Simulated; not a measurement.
Cl on a (100) slab of AlN (P6_3mc (No. 186)), 6 planes, outer planes AlN (top) and AlN (bottom), its top face closed with OH (H on the anions), its bottom face closed with OH (H on the anions), 1 a cell of 31.0 Å², relaxed (it stands last):

```xyz
37
Lattice="6.2188 0.0000 0.0000 0.0000 4.9788 0.0000 0.0000 0.0000 28.8572" Properties=species:S:1:pos:R:3 pbc="T T T"
Al    3.1094    4.9710   10.3618
Al    0.0000    4.9710   10.3618
N     3.1094    3.0697   10.3618
N     0.0000    3.0697   10.3618
Al    4.6641    2.4816   11.2594
Al    1.5547    2.4816   11.2594
N     4.6641    0.5803   11.2594
N     1.5547    0.5803   11.2594
Al    4.6641    4.9710   13.0546
Al    1.5547    4.9710   13.0546
N     4.6641    3.0697   13.0546
N     1.5547    3.0697   13.0546
Al    0.0019    2.4808   13.9698
Al    3.1079    2.4766   13.9527
N     0.0009    0.5781   13.9664
N     3.1088    0.5784   13.9585
Al    0.0012    4.9533   15.7540
Al    3.1042    4.9473   15.7433
N     0.0057    3.0662   15.7781
N     3.1052    3.0654   15.7335
Al    1.5728    2.4977   16.6973
Al    4.6556    2.4964   16.6551
N     1.5545    0.6013   16.6120
N     4.6567    0.6051   16.5923
O     3.0201    0.6124    8.7202
O    -0.0902    0.6116    8.7199
H     3.8497    0.5707    8.2138
H     0.7390    0.5700    8.2128
H     3.0948    2.6404    9.4231
H    -0.0146    2.6420    9.4224
O     1.8209    3.1259   18.3135
O     4.5418    3.1679   18.3031
H     1.2032    2.8205   19.0090
H     3.6139    3.1082   18.6616
H     1.5548    0.2044   17.5670
H     4.6928    0.2775   17.5738
Cl    5.6414    6.4627   19.5931
```

Level of theory: DFT PBE+D3(BJ), scalar-relativistic, plane waves, PAW. Settings: cutoff 420 eV, Γ-centred mesh 3×3×1 on the computed 37-atom cell, Gaussian smearing of 0.05 eV; collinear spin. A dipole correction removes the field between periodic images along c.

It binds with 0.94 eV an atom against the clean slab and the free atom (no zero-point or thermal terms); its shortest contact is Cl–H 2.30 Å. Take first-order desorption with no barrier to adsorption, no reaction on the face and an assumed prefactor of 10^13 s⁻¹.

Q: How long does an atom stay at 300 K?

A: τ = ν⁻¹·exp(E/k_BT) with k_BT = 0.0259 eV: E/k_BT = 36.4, so τ ≈ 6×10^2 s. It outlasts a purge of seconds.

Q: Where does its peak lie in a desorption experiment heated at 5 K/s?

A: The peak obeys E/(k_B·T_p²) = (ν/β)·exp(−E/k_BT_p). Solving gives T_p ≈ 355 K (E/k_BT_p = 30.8). An error of 0.1 eV in E moves it by about 38 K, and larger molecules have larger prefactors, which lowers it.

Q: Is this physisorption or chemisorption?

A: The tightest contact, Cl–O 2.39 Å, is 1.42 times the sum of covalent radii. That is longer than a single bond, but an atom with an unpaired electron can share it over such a distance, so this is a weak bond rather than plain physisorption, and semilocal functionals tend to overbind it. Leaving as a molecule, with a second adsorbate or an atom of the face, can cost less than leaving alone, which these figures don't count.

Wall-clock times, where recorded: PBE+D3(BJ) cell relaxation (4 atoms), 12 s on 2 threads; PBE+D3(BJ) single point (4 runs), 7 s to 4.6 min each on 1 to 4 threads; PBE+D3(BJ) relaxation (3 runs, 36 to 37 atoms), 82 s to 14 min each on 4 threads. They ran on Arm Neoverse V1 or Arm Neoverse V2 (where recorded). Launch command of the longest: `dft run input.yaml --threads 4 --pin off --max-ram 10240MiB --backend cpu --events-out ev --progress --plain --runs-dir out`. The times give a sense of scale, and aren't a controlled comparison. Some hosts were shared, so the times are rough. The program was a development build.
